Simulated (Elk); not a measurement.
GdCu (Pm-3m): Fourier components of the computed spin density

```
Gd Cu
1.0
     3.50200    0.00000    0.00000
     0.00000    3.50200    0.00000
     0.00000    0.00000    3.50200
Gd Cu
1 1
Direct
  0.50000 0.50000 0.50000
  0.00000 0.00000 0.00000
```

The source of the geometry is a structure as deposited in COD; atoms and cell stay fixed.

Functional, mesh and filling: LDA, 10×10×10 k mesh, Fermi–Dirac smearing of 0.05 eV. Elk is version 11.2.3 with local patches, all-electron APW+lo. Site moments are integrated in spheres about the atoms. Seed fields start moments on Gd1↑.

Site moments (μB): Gd1 6.95, Cu2 0.01. Cell moment 7.08 μB.

F_M is the Fourier component of the spin density over the cell (no orbital part, no thermal factor), F_c that of the electron density; indices refer to the reciprocal vectors of the cell shown.

```json
{"h k l": "0 0 0", "equivalent reflections": "1", "sin θ/λ (1/Å)": "0.000", "size of F_M (μB/cell)": "7.083", "size of F_c (e/cell)": "93.00"}
{"h k l": "-1 0 0", "equivalent reflections": "6", "sin θ/λ (1/Å)": "0.143", "size of F_M (μB/cell)": "?", "size of F_c (e/cell)": "31.01"}
{"h k l": "0 -1 1", "equivalent reflections": "12", "sin θ/λ (1/Å)": "0.202", "size of F_M (μB/cell)": "5.249", "size of F_c (e/cell)": "?"}
{"h k l": "-1 -1 1", "equivalent reflections": "8", "sin θ/λ (1/Å)": "0.247", "size of F_M (μB/cell)": "4.624", "size of F_c (e/cell)": "28.02"}
{"h k l": "-2 0 0", "equivalent reflections": "6", "sin θ/λ (1/Å)": "0.286", "size of F_M (μB/cell)": "4.128", "size of F_c (e/cell)": "66.88"}
{"h k l": "1 0 2", "equivalent reflections": "24", "sin θ/λ (1/Å)": "0.319", "size of F_M (μB/cell)": "3.683", "size of F_c (e/cell)": "25.79"}
{"h k l": "1 1 2", "equivalent reflections": "24", "sin θ/λ (1/Å)": "0.350", "size of F_M (μB/cell)": "3.315", "size of F_c (e/cell)": "60.91"}
{"h k l": "0 -2 2", "equivalent reflections": "12", "sin θ/λ (1/Å)": "0.404", "size of F_M (μB/cell)": "2.699", "size of F_c (e/cell)": "56.28"}
{"h k l": "-1 -2 2", "equivalent reflections": "24", "sin θ/λ (1/Å)": "0.428", "size of F_M (μB/cell)": "2.436", "size of F_c (e/cell)": "23.13"}
{"h k l": "0 -3 0", "equivalent reflections": "6", "sin θ/λ (1/Å)": "0.428", "size of F_M (μB/cell)": "2.426", "size of F_c (e/cell)": "23.10"}
{"h k l": "-3 0 1", "equivalent reflections": "24", "sin θ/λ (1/Å)": "0.451", "size of F_M (μB/cell)": "2.212", "size of F_c (e/cell)": "52.56"}
{"h k l": "-3 -1 -1", "equivalent reflections": "24", "sin θ/λ (1/Å)": "0.474", "size of F_M (μB/cell)": "2.007", "size of F_c (e/cell)": "22.21"}
{"h k l": "2 -2 2", "equivalent reflections": "8", "sin θ/λ (1/Å)": "0.495", "size of F_M (μB/cell)": "1.838", "size of F_c (e/cell)": "49.53"}
{"h k l": "2 3 0", "equivalent reflections": "24", "sin θ/λ (1/Å)": "0.515", "size of F_M (μB/cell)": "1.671", "size of F_c (e/cell)": "21.44"}
{"h k l": "-1 2 3", "equivalent reflections": "48", "sin θ/λ (1/Å)": "0.534", "size of F_M (μB/cell)": "1.531", "size of F_c (e/cell)": "?"}
{"h k l": "0 4 0", "equivalent reflections": "6", "sin θ/λ (1/Å)": "0.571", "size of F_M (μB/cell)": "1.271", "size of F_c (e/cell)": "44.71"}
{"h k l": "-2 2 3", "equivalent reflections": "24", "sin θ/λ (1/Å)": "0.589", "size of F_M (μB/cell)": "1.172", "size of F_c (e/cell)": "20.15"}
{"h k l": "4 0 1", "equivalent reflections": "24", "sin θ/λ (1/Å)": "0.589", "size of F_M (μB/cell)": "1.160", "size of F_c (e/cell)": "20.15"}
```

Problem. What belongs in the row "0 -1 1", column "size of F_c (e/cell)"?

Solution. 75.53.

Problem. Fill in "size of F_M (μB/cell)" for the row "-1 0 0".

Solution. 6.022.

Problem. What belongs in the row "-1 2 3", column "size of F_c (e/cell)"?

Solution. 46.94.

Problem. One atom carries nearly all of the moment. What form factor |F_M|/|F_M(000)| does (-2 0 0) give?

Solution. 0.58 at sin θ/λ = 0.286 1/Å.

Elk makes no search for lower states. Without U a semilocal functional puts the f levels too near the Fermi level, which can change moments and the order of magnetic states; site and cell moments are spin moments. Spin–orbit coupling is left out although heavy atoms are present. With open f shells a run can end in a state that isn't the lowest. These are results for the start and cell typed. The real compound can order otherwise, in a larger cell, or not at all, since semilocal functionals at zero temperature often overstate magnetism.

Timing: the Elk run behind this (2 atoms in its input) took 52 s of wall time on 2 threads of AMD EPYC 7R43 (Zen 3). The command was `OMP_NUM_THREADS=2 elk`. The host was shared with other jobs, which can slow a run.
